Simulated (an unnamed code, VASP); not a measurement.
## MgTe: VASP beside the unnamed code

```xyz
2
Lattice="0.0000 3.0007 3.0007 3.0007 0.0000 3.0007 3.0007 3.0007 0.0000" Properties=species:S:1:pos:R:3 pbc="T T T"
Mg    0.0000    0.0000    0.0000
Te    3.0007    3.0007    3.0007
```

Alike in both runs: task single point; functional PBE; k mesh 10 × 10 × 10; occupations gaussian, width 0.05 eV; no spin polarisation.

```csv
,VASP,unnamed code
version,VASP 6.6.1,unnamed code
potentials or method,"VASP PAW PBE potentials, release 64 (Mg, Te)","scalar-relativistic, plane waves, PAW"
plane-wave cutoff (eV),520,420
valence electrons in the cell,8,26
```

VASP gave:

| Quantity | Value |
| --- | --- |
| gap on the k mesh at the Fermi level (eV) | 0.42 |
| least direct gap on the mesh (eV) | 2.01 |
| pressure (GPa) | -0.7 |

Q: Estimate the unnamed code's values.

A: gap on the k mesh at the Fermi level (eV): 0.44; least direct gap on the mesh (eV): 2.02; pressure (GPa): -0.6.

The two sets of potentials don't hold the same shells in valence.

Caveats: spin-orbit coupling is left out, which moves the levels of the heavy elements. A k mesh can miss the band edges.

Cost of the runs:

- unnamed code: 4.8 s of wall time on 1 thread (processor not recorded), started by `dft run input.yaml --threads 1 --pin off --max-ram 1331MiB --backend cpu --events-out ev --progress --plain --runs-dir out`.

Each time is that of a single run on a shared host, so it is rough. A run may also have computed things that aren't shown. The unnamed code was a development build. These times show the scale of the cost.
